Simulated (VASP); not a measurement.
# InGaAs2 under changes of volume

One of the cells (27.139 Å³/atom); the others are scaled copies at fixed shape and fractional positions:

```
CELL_PARAMETERS angstrom
4.25298 0.00000 0.00000
0.00000 4.25298 0.00000
0.00000 0.00000 6.00163
ATOMIC_POSITIONS crystal
In 0.00000 0.00000 0.50000
As 0.00000 0.50000 0.23153
As 0.50000 0.00000 0.76848
Ga 0.50000 0.50000 0.00000
```

The cell comes from a database or a generator and needn't be the stable form of this composition.

```yaml
Program: VASP 6.6.1
Functional: PBE
Potentials_or_basis: VASP PAW PBE potentials, release 64 (In_d, As, Ga_d)
Cutoff: 520 eV
k_mesh: 6 × 6 × 5
Occupations: fermi-dirac, width 0.05 eV
Spin: no spin polarisation
```

| volume (Å³/atom) | energy over the lowest point (meV/atom) | pressure (GPa) | largest force (eV/Å) |
| --- | --- | --- | --- |
| 25.011 | ? | ? | ? |
| 25.543 | 7.09 | 2.5 | 0.096 |
| 26.075 | 0.83 | 1.2 | 0.073 |
| 27.139 | 0.00 | -0.9 | 0.033 |
| 27.671 | 4.60 | -1.9 | 0.015 |
| 28.203 | 12.06 | -2.7 | 0.001 |

Task: What does the run at 25.011 Å³/atom give?

Result: Energy over the lowest point 17.85 meV/atom; pressure 3.9 GPa; largest force 0.121 eV/Å.

Worked out: A Birch-Murnaghan fit of order 3 (a polynomial in V^(-2/3)) to the other rows has its minimum at 26.66 Å³/atom with B0 = V·E''(V) = 54 GPa and B' = 4.8 at fixed shape and positions, which overstates the stiffness. It gives 17.89 meV/atom at 25.011 Å³/atom, against the run's 17.85, and -dE/dV = 4.0 GPa, against 3.9.

Energies are extrapolated to zero smearing.

Timing: 6 timed runs behind this (PBE equation of state; inputs of 4 atoms) needed 30 to 38 s of wall time each (median 34 s), on one MPI rank of Intel Xeon 6975P-C (Granite Rapids). Launch command: `mpirun -np 1 vasp_std > vasp.out`. The hosts were shared with other jobs.
